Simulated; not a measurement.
ScPt:

```xyz
2
Lattice="3.2700 0.0000 0.0000 0.0000 3.2700 0.0000 0.0000 0.0000 3.2700" Properties=species:S:1:pos:R:3 pbc="T T T"
Pt    0.0000    0.0000    0.0000
Sc    1.6350    1.6350    1.6350
```

| Quantity | Value |
| --- | --- |
| Program | unnamed code |
| Task | relaxation of cell and atoms |
| Functional | PBE |
| Potentials or basis | built-in PAW |
| Cutoff | 420 eV (not typed: the program's choice for these potentials) |
| k mesh | 8 × 8 × 8 |
| Occupations | fermi-dirac, width 0.05 eV |
| Spin | no spin polarisation |

At the start: volume 17.48 Å³/atom.

Task: Where does the relaxation end?

Result: It ends after 4 steps and the volume is 18.01 Å³/atom (+3.0 %); space group Pm-3m (No. 221, to 0.05 Å).

Step by step:
```tsv
step	energy change (eV)	largest force (eV/Å)	volume (Å³)
1	0.0000	0.0000	34.97
2	-0.0134	0.0000	36.11
3	-0.0135	0.0000	36.02
4	-0.0138	0.0000	36.02
```

Final structure:
```
CELL_PARAMETERS angstrom
3.30253 0.00000 0.00000
0.00000 3.30253 0.00000
0.00000 0.00000 3.30253
ATOMIC_POSITIONS crystal
Pt 0.00000 0.00000 0.00000
Sc 0.50000 0.50000 0.50000
```

Caveat: the plane-wave basis is chosen anew once the cell has moved, so the energies of steps on either side of that aren't comparable.

The PBE cell relaxation behind this (2 atoms in its input) took 4 s of wall time on 2 threads of Arm Neoverse V2, with a peak memory of 0.32 GiB. Command: `dft run input.yaml --threads 2 --pin off --max-ram 5632MiB --backend cpu --events-out ev --progress --plain --runs-dir out`. The host was shared, and the program was a development build.
